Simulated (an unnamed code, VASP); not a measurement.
**ZrS2: VASP beside the unnamed code**

```
Zr S
1.0
     6.14930    0.00000    0.00000
     0.00000    6.14930    0.00000
     0.00000    0.00000    3.72082
Zr S
2 4
Direct
  0.50000 0.50000 0.00000
  0.00000 0.00000 0.50000
  0.69782 0.69782 0.50000
  0.80218 0.19782 0.00000
  0.19782 0.80218 0.00000
  0.30218 0.30218 0.50000
```

Alike in both runs: functional PBE; k mesh 6 × 6 × 10; occupations gaussian, width 0.02 eV; no spin polarisation.

The unnamed code relaxed the structure, and its values are those at the end. VASP's run is a single point on that final structure, the one shown.

|  | VASP | unnamed code |
| --- | --- | --- |
| version | VASP 6.6.1 | unnamed code |
| potentials or method | VASP PAW PBE potentials, release 64 (Zr_sv, S) | scalar-relativistic, plane waves, PAW |
| plane-wave cutoff (eV) | 520 | 420 |
| valence electrons in the cell | 48 | 48 |

```tsv
	VASP	unnamed code	unnamed code less VASP
gap on the k mesh at the Fermi level (eV)	0.50	0.49	-0.008
least direct gap on the mesh (eV)	0.50	0.49	-0.008
pressure (GPa)	0.0	0.0	+0.03
rms of the force components (eV/Å)	0.003	0.001	-0.0024
```

With one functional, cell and mesh, what is left measures potentials, basis and numerics.

Run times:

- unnamed code: 65 s of wall time on 1 thread of a virtual AMD Turin (Zen 5), started by `dft run input.yaml --threads 1 --pin off --max-ram 2560MiB --backend cpu --events-out ev --progress --plain --runs-dir out`.

Each time is that of a single run on a host shared with other jobs, which can slow it. The unnamed code's time covers its whole relaxation, of 4 steps. The unnamed code was a development build.
